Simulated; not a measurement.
# Al7SnH24: the cost of one run

Computed with an electronic-structure code (DFT, PBE, plane-wave PAW, default files, scalar-relativistic, unless a step's input says otherwise).

## (1) The starting structure

The structure is trigonal, space group R-3 (No. 148). Conventional cell: a = 8.862 Å, b = 8.862 Å, c = 11.774 Å, α = 90.00°, β = 90.00°, γ = 120.00°. Sn (site symmetry -3) has 6 H at 1.71 Å as nearest neighbours. Around Al (site symmetry -1) lie 6 H at 1.71 Å. Al (site symmetry -3) has 6 H at 1.71 Å as nearest neighbours. Around H (site symmetry 1) lie 2 Al at 1.71 Å. H (site symmetry 1) is surrounded by 1 Al at 1.71 Å and 1 Sn at 1.71 Å.

As a file:

```
CELL_PARAMETERS angstrom
-4.43090 -2.55818 3.92480
4.43090 -2.55818 3.92480
0.00000 5.11636 3.92480
ATOMIC_POSITIONS crystal
Sn 0.00000 0.00000 0.00000
Al 0.50000 0.50000 0.00000
Al 0.50000 0.00000 0.50000
Al 0.00000 0.50000 0.50000
Al 0.50000 0.50000 0.50000
Al 0.00000 0.00000 0.50000
Al 0.00000 0.50000 0.00000
Al 0.50000 0.00000 0.00000
H 0.43600 0.56400 0.75000
H 0.93600 0.06400 0.75000
H 0.93600 0.56400 0.25000
H 0.43600 0.06400 0.25000
H 0.75000 0.43600 0.56400
H 0.25000 0.93600 0.56400
H 0.25000 0.43600 0.06400
H 0.75000 0.93600 0.06400
H 0.56400 0.75000 0.43600
H 0.06400 0.25000 0.43600
H 0.06400 0.75000 0.93600
H 0.56400 0.25000 0.93600
H 0.56400 0.43600 0.25000
H 0.06400 0.93600 0.25000
H 0.06400 0.43600 0.75000
H 0.56400 0.93600 0.75000
H 0.25000 0.56400 0.43600
H 0.75000 0.06400 0.43600
H 0.75000 0.56400 0.93600
H 0.25000 0.06400 0.93600
H 0.43600 0.25000 0.56400
H 0.93600 0.75000 0.56400
H 0.93600 0.25000 0.06400
H 0.43600 0.75000 0.06400
```

Atom 1 of the input is the impurity.

## (2) First run, atoms as given

File input.yaml:

```yaml
crystal:
  lattice:
    - [-4.4308991506, -2.5581808173, 3.9248]
    - [4.4308991506, -2.5581808173, 3.9248]
    - [0.0, 5.1163616347, 3.9248]
  atoms:
    - { symbol: Sn, position: [0.0, 0.0, 0.0] }
    - { symbol: Al, position: [0.5, 0.5, 0.0] }
    - { symbol: Al, position: [0.5, 0.0, 0.5] }
    - { symbol: Al, position: [0.0, 0.5, 0.5] }
    - { symbol: Al, position: [0.5, 0.5, 0.5] }
    - { symbol: Al, position: [0.0, 0.0, 0.5] }
    - { symbol: Al, position: [0.0, 0.5, 0.0] }
    - { symbol: Al, position: [0.5, 0.0, 0.0] }
    - { symbol: H, position: [0.436, 0.564, 0.75] }
    - { symbol: H, position: [0.936, 0.064, 0.75] }
    - { symbol: H, position: [0.936, 0.564, 0.25] }
    - { symbol: H, position: [0.436, 0.064, 0.25] }
    - { symbol: H, position: [0.75, 0.436, 0.564] }
    - { symbol: H, position: [0.25, 0.936, 0.564] }
    - { symbol: H, position: [0.25, 0.436, 0.064] }
    - { symbol: H, position: [0.75, 0.936, 0.064] }
    - { symbol: H, position: [0.564, 0.75, 0.436] }
    - { symbol: H, position: [0.064, 0.25, 0.436] }
    - { symbol: H, position: [0.064, 0.75, 0.936] }
    - { symbol: H, position: [0.564, 0.25, 0.936] }
    - { symbol: H, position: [0.564, 0.436, 0.25] }
    - { symbol: H, position: [0.064, 0.936, 0.25] }
    - { symbol: H, position: [0.064, 0.436, 0.75] }
    - { symbol: H, position: [0.564, 0.936, 0.75] }
    - { symbol: H, position: [0.25, 0.564, 0.436] }
    - { symbol: H, position: [0.75, 0.064, 0.436] }
    - { symbol: H, position: [0.75, 0.564, 0.936] }
    - { symbol: H, position: [0.25, 0.064, 0.936] }
    - { symbol: H, position: [0.436, 0.25, 0.564] }
    - { symbol: H, position: [0.936, 0.75, 0.564] }
    - { symbol: H, position: [0.936, 0.25, 0.064] }
    - { symbol: H, position: [0.436, 0.75, 0.064] }
total_charge: 1
kpoints:
  mp_grid: { grid: [3, 3, 3] }
scf:
  occupations: { method: fermi_dirac, width: 0.01 }
hamiltonian:
  xc: pbe
  pseudopotentials: { kind: paw }
output:
  forces: true
  stress: true
  populations: true
  efg:
    quadrupole_moments_barn: { Sn: -0.132, Al: 0.1466, H: 0.00285783 }
    contact_densities: true
```

Launch:

```
dft run input.yaml --threads 1 --pin off --max-ram 2560MiB --backend cpu --events-out ev --progress --plain --runs-dir out
```

**Question.** How long does this run take on 1 thread of Arm Neoverse V1, shared host, and how much memory does it need?

About 16 s, with a peak of 0.53 GiB.
